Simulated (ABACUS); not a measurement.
# SnS2 (Berndtite-2T) under changes of volume

One of the cells (22.432 Å³/atom); the others are scaled copies at fixed shape and fractional positions:

```
Sn S
1.0
     3.63900    0.00000    0.00000
    -1.81950    3.15147    0.00000
     0.00000    0.00000    5.86800
Sn S
1 2
Direct
  0.00000 0.00000 0.00000
  0.66667 0.33333 0.75000
  0.33333 0.66667 0.25000
```

```yaml
Program: ABACUS 3.10.1
Functional: PBE
Potentials_or_basis: PseudoDojo NC SR 0.4.1 PBE standard
Cutoff: 993 eV
Density_cutoff: 3973 eV
Basis: plane waves
k_mesh: 8 × 8 × 5
Occupations: fermi-dirac, width 0.05 eV
Spin: no spin polarisation
```

```csv
volume (Å³/atom),energy over the lowest point (meV/atom),pressure (GPa),gap on the mesh (eV),largest force (eV/Å)
21.086,?,?,?,?
21.535,54.03,8.7,1.53,0.728
21.983,32.78,6.5,1.49,0.498
22.432,17.32,4.6,1.44,0.287
22.880,7.05,2.8,1.40,0.092
23.329,1.44,1.2,1.36,0.086
23.778,0.00,-0.2,1.32,0.251
```

Task: What does the run at 21.086 Å³/atom give?

Result: Energy over the lowest point 81.74 meV/atom; pressure 11.1 GPa; gap on the mesh 1.58 eV; largest force 0.977 eV/Å.

Worked out: A Birch-Murnaghan fit of order 3 (a polynomial in V^(-2/3)) to the other rows has its minimum at 23.72 Å³/atom with B0 = V·E''(V) = 72 GPa and B' = 4.8 at fixed shape and positions, which overstates the stiffness. It gives 81.81 meV/atom at 21.086 Å³/atom, against the run's 81.74, and -dE/dV = 11.2 GPa, against 11.1. A straight line through the other rows of the gap, of slope -2.13 eV per unit of ln V, extrapolates to 1.58 eV, against the run's 1.58.

Energies are extrapolated to zero smearing.

Caveats: spin-orbit coupling is left out, which moves the levels of the heavy elements; an odd mesh through Γ misses points on the zone boundary, where band edges often lie; this functional lacks dispersion, which binds the layers, so the pressure and a relaxed spacing across them are unreliable.

Cost: 7 timed runs behind this (PBE equation of state; inputs of 3 atoms) took 11 to 17 s of wall time each (median 16 s), on 4 MPI ranks of Intel Xeon Platinum 8559C (Emerald Rapids). Launch command: `OMP_NUM_THREADS=1 mpirun -np 4 abacus > log`. The hosts were shared with other jobs, which can slow a run.
